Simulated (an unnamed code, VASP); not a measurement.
**Two plane-wave programs on Li2S**

INCAR

```
  PREC = Accurate
  ENCUT = 520
  EDIFF = 1E-6
  ISMEAR = 0
  SIGMA = 0.02
  LREAL = False
  LASPH = True
  NELM = 100
  ALGO = Fast
  ISIF = 2
  LWAVE = False
  LCHARG = True
  GGA = PE
  LELF = True
  LVHAR = True
  NBANDS = 13
```

Contents of KPOINTS:

```
regular mesh
0
Gamma
  8 8 8
```

Contents of POSCAR:

```
Li2S
1.0
   -0.0020548800      2.8045116400      2.8235192800
    2.7781121400      0.0319648000      2.7894996000
    2.8331372600      2.8255170800     -0.0230603200
Li S
2 1
Direct
    0.3090014015      0.2291800981      0.2381359495
    0.7409845830      0.7570532586      0.7458409250
   -0.0499859846      0.0137666433      0.0160231254
```

Input for the unnamed code:

```yaml
crystal:
  lattice:
    - [-0.00205488, 2.80451164, 2.82351928]
    - [2.77811214, 0.0319648, 2.7894996]
    - [2.83313726, 2.82551708, -0.02306032]
  atoms:
    - { symbol: Li, position: [0.3090014015, 0.2291800981, 0.2381359495] }
    - { symbol: Li, position: [0.740984583, 0.7570532586, 0.745840925] }
    - { symbol: S, position: [-0.0499859846, 0.0137666433, 0.0160231254] }
basis:
  ecutwfc: 420
kpoints:
  mp_grid: { grid: [8, 8, 8] }
hamiltonian:
  xc: pbe
scf:
  occupations: { method: gaussian, width: 0.02 }
output:
  forces: true
  stress: true
  eigenvalues: true
```

Change from the starting cell: all atoms moved at random, cell strained at random.

Alike in both runs: task single point; functional PBE; k mesh 8 × 8 × 8; occupations gaussian, width 0.02 eV; no spin polarisation.

|  | VASP | unnamed code |
| --- | --- | --- |
| version | VASP 6.6.1 | unnamed code |
| potentials or method | VASP PAW PBE potentials, release 64 (Li_sv, S) | scalar-relativistic, plane waves, PAW |
| plane-wave cutoff (eV) | 520 | 420 |
| valence electrons in the cell | 12 | 12 |

The unnamed code gave:

- gap on the k mesh at the Fermi level (eV): 3.20
- least direct gap on the mesh (eV): 4.28
- rms of the force components (eV/Å): 0.837

Task: Estimate VASP's values.

Result: gap on the k mesh at the Fermi level (eV): 3.19; least direct gap on the mesh (eV): 4.29; rms of the force components (eV/Å): 0.854.

Atom by atom the forces differ by 0.017 eV/Å (rms over components). The functional is the same, so the differences come from potentials, cutoffs and numerics.

Caveats: forces of over 1 eV/Å show positions far from the minimum, so gaps and moduli don't describe the material at rest. A k mesh can miss the band edges.

Time and hardware:

|  | unnamed code | VASP |
| --- | --- | --- |
| wall time | 23 s | not given |
| run on | 1 thread | 1 core |
| processor | not recorded | Intel Xeon Platinum 8175M (Skylake/Cascade Lake) |
| launch command | `dft run input.yaml --threads 1 --pin off --max-ram 1331MiB --backend cpu --events-out ev --progress --plain --runs-dir out` | `mpirun -np 1 vasp_std > vasp.out` |

Each run was timed once on a host shared with other jobs, which can slow it. A time includes anything else that the run computed. The unnamed code was a development build. These times show the scale of the cost.
